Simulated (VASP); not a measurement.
Runs of VASP 6.6.1 on KFeF3. The structure is cubic, space group Pm-3m (No. 221). The conventional cell has a = 4.120 Å, b = 4.120 Å, c = 4.120 Å, α = 90.00°, β = 90.00°, γ = 90.00°. Around Fe (site symmetry m-3m) lie 6 F at 2.06 Å. Around K (site symmetry m-3m) lie 12 F at 2.91 Å. F (site symmetry 4/mmm) has 2 Fe at 2.06 Å as nearest neighbours. 

| level | potentials or basis | gap on the mesh (eV) | pressure (GPa) | moment (μB) | relaxed volume (Å³/atom) |
| --- | --- | --- | --- | --- | --- |
| LDA | VASP PAW LDA potentials, release 64 (Fe, K_sv, F) | none | -0.1 | 4.00 | 12.84 |
| BLYP | VASP PAW PBE potentials, release 64 (Fe, K_sv, F) | none | 0.0 | 4.00 | 14.78 |
| PBE | VASP PAW PBE potentials, release 64 (Fe, K_sv, F) | none | 0.0 | 4.00 | (a) |
| SCAN | VASP PAW PBE potentials, release 64 (Fe, K_sv, F) | none | 0.0 | 4.00 | 13.50 |
| AM05 | VASP PAW PBE potentials, release 64 (Fe, K_sv, F) | none | -0.1 | 4.00 | 13.86 |
| r2SCAN | VASP PAW PBE potentials, release 64 (Fe, K_sv, F) | none | 0.0 | 4.00 | 13.66 |
| rev-vdW-DF2 | VASP PAW PBE potentials, release 64 (Fe, K_sv, F) | none | 0.0 | 4.00 | 13.90 |
| vdW-DF-cx | VASP PAW PBE potentials, release 64 (Fe, K_sv, F) | none | -0.1 | 4.00 | (b) |

Alike in all rows: task relaxation of cell and atoms; spin collinear, ferromagnetic start; cell relaxed; k mesh 5 × 5 × 5; cutoff (eV) 600; smearing fermi-dirac 0.05 eV.

**Question.** Fill in the values left out.

**Answer.** (a) 14.38; (b) 13.84.

Caveats: a cell with one magnetic atom can't hold antiferromagnetic order, which such compounds often take; semilocal functionals often make such compounds metallic where correlation or magnetic order opens a gap, which also shifts bond lengths; the PAW data sets were made with another functional, which shifts forces and pressure a little (some runs).

A gap of «none» marks a metal or a gap under the smearing width.

Time and hardware: 8 timed runs behind this (inputs of 5 atoms) took 67 s to 3.3 min of wall time each (median 2.3 min), on one MPI rank of Intel Xeon 6975P-C (Granite Rapids). Among them: LDA cell relaxation, 67 s; AM05 cell relaxation, 67 s; BLYP cell relaxation, 2.1 min; r2SCAN cell relaxation, 2.4 min; SCAN cell relaxation, 2.7 min; vdW-DF-cx cell relaxation, 3.3 min. Launch command: `mpirun -np 1 vasp_std > vasp.out`. The times give a sense of scale, and aren't a controlled comparison. The hosts were shared, so the times are rough.
